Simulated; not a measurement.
Here is a calculation.

Contents of input.yaml:

```yaml
crystal:
  lattice:
    - [4.198, 0.0, 0.0]
    - [0.0, 4.198, 0.0]
    - [0.0, 0.0, 4.198]
  atoms:
    - { symbol: Tl, position: [-0.000996, -0.006704, 0.005992] }
    - { symbol: I, position: [0.498927, 0.504737, 0.494735] }
hamiltonian:
  xc: pbe
  pseudopotentials: { kind: paw }
kpoints:
  mp_grid: { grid: [6, 6, 6] }
scf:
  occupations: { method: fermi_dirac, width: 0.05 }
output:
  forces: true
  stress: true
  eigenvalues: true
  write_density: true
  write_potential: true
  elf: true
  volumetric_format: npy
```

Potentials or basis: built-in PAW.

Launch:

```console
$ dft run input.yaml --threads 1 --pin off --max-ram 2560MiB --backend cpu --events-out ev --progress --plain --runs-dir out
```

Problem. What does it give for the pressure?

Solution. 1.2 GPa.

Problem. What does it give for the band gap on the k mesh?

Solution. 1.62 eV, indirect (least direct gap 1.98 eV).

Problem. Estimate the largest force.

Solution. 0.020 eV/Å.

Forces on the atoms (eV/Å):
```
Tl   0.000  0.014 -0.014
I    0.000 -0.014  0.014
```

Caveat: spin-orbit coupling is left out, which as a rule narrows the gap of such compounds by several tenths of an eV. A k mesh can miss the band edges.

Run time: a run of the PBE single point behind this (2 atoms in its input) took 12 s of wall time on one thread of Intel Xeon at 2.3 GHz, with a peak memory of 0.48 GiB. The host was shared, so the time is rough. The program was a development build.
